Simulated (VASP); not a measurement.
# Self-consistent run: plane-wave cutoff (eV) in 6 materials

VASP 6.6.1, self-consistent run with r2SCAN. Wanted: energy within 10 meV/atom; forces within 0.05 eV/Å.

How a row was found: one setting at a time is tightened, the rest of the input stays as it is, and the loosest value from which all tighter runs agree with the tightest within half of the tolerance is taken.

| Material | Energy: plane-wave cutoff (eV) | Forces: plane-wave cutoff (eV) |
|---|---|---|
| MgO (P1) | 460 | 460 |
| SnSe₂ (P3m1) | 280 | 240 |
| BN (Imm2) | 460 | 400 |
| B (Cm) | 370 | 320 |
| SiC (Imm2) | 400 | ≤ 320 |
| Mo (P1) | > 320 | 280 |

A ≤ means that even the loosest run tried was enough; a > means that the value before the tightest run was still off, so the need isn't settled.

In 5 of the 6 materials the energy asks for a tighter value than the forces, and in 1 both need the same.

## The tuned input of one series: SiC (Imm2), self-consistent run

R2SCAN; PAW potentials Si, C (PBE set).

INCAR:
```
ALGO     = Normal         # electronic algorithm
EDIFF    = 0.001          # SCF threshold, eV
EFERMI   = MIDGAP       
ENCUT    = 400            # plane-wave cutoff, eV
GGA_COMPAT= F            
ISIF     = 2              # what is computed and relaxed
ISMEAR   = 0              # smearing method
KPAR     = 2            
LASPH    = F              # aspherical terms in the spheres
LCHARG   = F              # write CHGCAR
LMIXTAU  = F            
LREAL    = F              # projectors in reciprocal space
LWAVE    = F              # write WAVECAR
METAGGA  = R2SCAN         # meta-GGA
NBANDS   = 5              # bands
NELM     = 120            # most SCF steps
PREC     = SingleN        # precision mode
SIGMA    = 0.03           # smearing width, eV
```

KPOINTS:
```
Automatic mesh
0
Gamma
  7 7 7
  0 0 0
```

POSCAR:
```
SiC
1.0
    0.0000000000      2.1790000000      2.1572100000
    2.1790000000      0.0000000000      2.1572100000
    2.1790000000      2.1790000000      0.0000000000
Si C
1 1
Direct
    0.0000000000      0.0000000000      0.0000000000
    0.7683570400      0.7683570400      0.7316429600
```

Commands:
```
cat potpaw_PBE.64/Si/POTCAR potpaw_PBE.64/C/POTCAR > POTCAR
mpirun -np 2 vasp_std > vasp.out
```

Space groups are those of the cells as run; some cells were distorted on purpose.

Cost: 6 timed runs behind this (r2SCAN relaxation; inputs of 2 to 48 atoms) took 17 to 69 min of wall time each (median 40 min), on 1 to 8 MPI ranks of various AMD EPYC and Intel Xeon processors. The hosts were shared, so the times are rough.
